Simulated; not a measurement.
Runs of the program on Cu3N. It takes space group Pm-3m (No. 221, cubic). Conventional cell: a = 3.807 Å, b = 3.807 Å, c = 3.807 Å, α = 90.00°, β = 90.00°, γ = 90.00°. Around Cu (site symmetry 4/mmm) lie 2 N at 1.90 Å. N (site symmetry m-3m) has 6 Cu at 1.90 Å as nearest neighbours.

| task | level | cell | k mesh | cutoff (eV) | smearing | points for each segment of the path | atoms under strain | gap on the mesh (eV) | pressure (GPa) | relaxed volume (Å³/atom) |
| --- | --- | --- | --- | --- | --- | --- | --- | --- | --- | --- |
| band structure | HSE06 | as given | 4 × 4 × 4 | 420 | fermi-dirac 0.05 eV | 4 | - | 0.94 | 1.6 | - |
| relaxation of cell and atoms | PBEsol+D3(BJ) | relaxed | 7 × 7 × 7 | 420 | fermi-dirac 0.05 eV | - | - | (a) | 0.0 | 12.96 |
| band structure | PBEsol0 | as given | 4 × 4 × 4 | 420 | fermi-dirac 0.05 eV | 4 | - | 1.56 | -2.8 | - |
| band structure | r2SCANh | as given | 4 × 4 × 4 | 500 | fermi-dirac 0.05 eV | 4 | - | 0.83 | (b) | - |
| band structure | HF | as given | 4 × 4 × 4 | 420 | fermi-dirac 0.05 eV | 4 | - | 7.30 | 14.3 | - |
| elastic constants | LDA | as given | 5 × 5 × 5 | 420 | fixed | - | relaxed | 1.43 | -8.9 | - |
| relaxation of cell and atoms | revPBE+D3(BJ) | relaxed | 7 × 7 × 7 | 420 | fermi-dirac 0.05 eV | - | - | 0.93 | 0.0 | 13.37 |
| relaxation of cell and atoms | PBEsol+D4 | relaxed | 7 × 7 × 7 | 420 | fermi-dirac 0.05 eV | - | - | (c) | 0.0 | 13.10 |

Alike in all rows: potentials or basis built-in PAW; no spin polarisation.

Q: Estimate the missing entries.

A: (a) 0.85; (b) -1.0; (c) 0.86.

Caveats: the PAW data sets come from PBE, with cores solved anew for the run's functional, which leaves a small shift of forces and pressure; the thresholds are loose for stress (some runs); odd divisions of the mesh miss points on the zone boundary, where band edges often lie, so the gap on the mesh can be too wide (some runs); the plane-wave basis is chosen anew once the cell has moved, so the energies of steps on either side of that aren't comparable (some runs); the cell is more than 3 GPa from zero pressure, which shifts response properties (some runs).

A k mesh can miss the band edges.

Runs at the PBE level aren't shown here.

Timing: 8 timed runs behind this (inputs of 4 atoms) took 18 s to 10 min of wall time each (median 3.6 min), on 2 threads of Intel Xeon at 2.5 GHz (Skylake/Cascade Lake). Among them: LDA elastic-constant run, 18 s; revPBE+D3(BJ) cell relaxation, 20 s; PBEsol+D3(BJ) cell relaxation, 35 s; HF band structure, 6.7 min; r2SCANh band structure, 9.4 min; PBEsol0 band structure, 10 min. Launch command: `dft run input.yaml --threads 2 --pin off --max-ram 5632MiB --backend cpu --events-out ev --progress --plain --runs-dir out`. Each time covers all that its run computed. The hosts were shared, so the times are rough. The program was a development build.
